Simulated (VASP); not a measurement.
Here is a VASP 6.6.1 calculation.

Contents of INCAR:

```
PREC = Accurate ; ENCUT = 600
EDIFF = 1E-6 ; ISMEAR = -1
SIGMA = 0.05 ; LREAL = F
LASPH = T ; NELM = 80
ALGO = Normal ; ISIF = 3
LWAVE = F ; LCHARG = F
GGA = PE ; IBRION = 2
NSW = 40 ; EDIFFG = -0.01
PSTRESS = 300
```

KPOINTS

```
Automatic mesh
0
Gamma
  5 5 5
```

The input POSCAR:

```
KNbO3
1.0
    3.9960000000      0.0000000000      0.0000000000
    0.0000000000      3.9960000000      0.0000000000
    0.0000000000      0.0000000000      4.0630000000
Nb K O
1 1 3
Direct
    0.5000000000      0.5000000000      0.5000000000
    0.0000000000      0.0000000000      0.0180000000
    0.0000000000      0.5000000000      0.5400000000
    0.5000000000      0.0000000000      0.5400000000
    0.5000000000      0.5000000000      0.0440000000
```

Potentials or basis: VASP PAW PBE potentials, release 64 (Nb_sv, K_sv, O).

Run with:

```bash
$ cat potpaw_PBE.64/Nb_sv/POTCAR potpaw_PBE.64/K_sv/POTCAR potpaw_PBE.64/O/POTCAR > POTCAR
$ mpirun -np 1 vasp_std > vasp.out
```

Problem. Predict the relaxed volume.

Solution. 11.46 Å³/atom.

Problem. What does it give for the space group after relaxing (to 0.05 Å)?

Solution. P4mm (No. 99).

Problem. Predict the band gap on the k mesh.

Solution. 1.93 eV, indirect (least direct gap 2.45 eV).

Forces on the atoms (eV/Å):
```
Nb   0.000  0.000 -0.005
K    0.000  0.000  0.004
O    0.000  0.000  0.000
O    0.000  0.000  0.000
O    0.000  0.000  0.001
```

Caveat: the cell is relaxed towards a set pressure, so the enthalpy falls and the energy may rise; an odd mesh through Γ misses points on the zone boundary, where band edges often lie.

Run time: the PBE cell relaxation behind this (5 atoms in its input) took 6.3 min of wall time on one MPI rank of AMD EPYC 7R43 (Zen 3). The host was shared, so the time is rough.
